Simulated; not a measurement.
Notes on YSi2Os2

```xyz
5
Lattice="0.0000 4.1287 0.0000 4.1287 0.0000 0.0000 2.0643 2.0643 -4.8375" Properties=species:S:1:pos:R:3 pbc="T T T"
Y     0.0000    0.0000    0.0000
Os    2.0643    4.1287   -2.4188
Os    4.1287    2.0643   -2.4188
Si    2.0643    2.0643   -1.2094
Si    4.1287    4.1287   -3.6281
```

Single point with PBE, with U_eff = 4.08 eV on Os d (all-electron-ortho-atomic projectors), spin-orbit coupling. Cutoff 420 eV, PAW datasets, 5×5×5 Γ-centred k mesh, gaussian filling (width 0.0795 eV).

The state carries no moments; the state need not be the lowest.

Stress: The pressure is 2.8 GPa (compression positive), so with the atoms held at these fractions the cell would first expand. The principal stresses 0.6, 3.8, 3.8 GPa differ, so its shape would change too.
Forces: The largest is on Si4 (and as large on other atoms): 0.73 eV/Å, components (0.00, 0.00, -0.73). It makes 60° with the line to a nearest neighbour, Os2 at 2.39 Å.
Electronic structure: It is a metal, with about 2.6 states/eV a cell as the mean within 0.25 eV of the Fermi level, mostly Os d (52 %), Y d (25 %) and Si p (13 %).
Charges: Bader charges in e: Y +1.75, Si +0.62, Os -1.49. In the mean Y gives up most and Os takes most.

Origin: a database entry at a rescaled volume. Caveats: started without moments under time reversal, so no moment could form; the k mesh is coarse if the cell is a metal.

The run behind this (5 atoms in its input) took 38 s (wall time) on 2 threads (processor not recorded). The program was a development build.
